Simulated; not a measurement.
## ZnGa2O4: how much site disorder can heat buy?

The calculation used DFT PBEsol, scalar-relativistic, plane waves, PAW.

Cutoff 420 eV; k points 4×4×3 on the computed 28-atom cell (Γ-centred); Gaussian smearing, width 0.02 eV; no spin polarisation.

The ordered crystal (Fd-3m, 10.36 Å³/atom, a gap on the mesh of 2.52 eV), relaxed at this level:

```cif
data_structure
_symmetry_space_group_name_H-M 'Fd-3m:1'
_symmetry_Int_Tables_number 227
_cell_length_a 8.3397
_cell_length_b 8.3397
_cell_length_c 8.3397
_cell_angle_alpha 90.000
_cell_angle_beta 90.000
_cell_angle_gamma 90.000
_cell_volume 580.03
loop_
_atom_site_label
_atom_site_type_symbol
_atom_site_symmetry_multiplicity
_atom_site_Wyckoff_symbol
_atom_site_fract_x
_atom_site_fract_y
_atom_site_fract_z
_atom_site_occupancy
Zn1 Zn 8 a 0.50000 0.00000 0.50000 1
Ga1 Ga 16 d 0.37500 0.87500 0.12500 1
O1 O 32 e 0.11369 0.38631 0.11369 1
```

The crystal stands on its own mesh of 6×6×6. The changed cells were relaxed on coarser meshes and computed once more on meshes like the one named, which can leave forces up to 0.25 eV/Å.

In a supercell of 28 atoms, with 8 Ga and 4 Zn sites, pairs of Ga and Zn were exchanged at random and each cell relaxed without symmetry:

```
pairs E − E(crystal) (eV a cell) per pair (eV) gap on mesh (eV)
    1                        0.68           0.68              1.36
    3                        1.53           0.51              1.27
    3                        1.81           0.60              0.97
```

Problem. Estimate the equilibrium share of Zn on Ga sites against temperature.

Solution. For dilute pairs, mass action gives x_A x_B = exp(−ΔE/k_BT) for the shares of wrong atoms on the two sublattices. Equal numbers of wrong atoms make x on the Ga sites √(4/8) exp(−ΔE/2k_BT). With ΔE = 0.68 eV from the most dilute cell: 1e-3 at 600 K, 1e-2 at 1000 K, 5e-2 at 1500 K. One per cent is reached near 920 K, so disorder frozen in from such temperatures can matter, if the crystal still stands there. One draw in a small cell holds the two wrong atoms close to each other and to their images, while the law wants them far apart, so ΔE is uncertain by tenths of an eV, in stiff covalent crystals by an eV or more; vibrations are left out.

Problem. Do the pairs interact, and at what temperature would the most disordered cell pay for itself?

Solution. The cost per pair goes from 0.68 to 0.56 eV (mean of the cells with that many pairs), so pairs lower each other's cost, as in an order–disorder transition where order holds itself up. Choosing 3 of 8 and 3 of 4 sites gives ln Ω = 5.4, so energy and entropy balance at T = ΔE/(k_B ln Ω) = 1.67 eV / (5.4 k_B) ≈ 3600 K; a small cell undercounts Ω and short-range order lowers the energy, while the ordered crystal gains entropy from its own antisites, so this gives only the scale of a transition. The gap shuts or shrinks from 2.52 to 0.97 eV as the misplaced atoms put states into it or broaden the band edges.

The gap is read on a mesh, which can miss the band edges, so it can be too wide.

Cost: 6 runs of about 31 core-minutes in all (earlier runs that led there not counted), on Arm Neoverse V1 (shared hosts).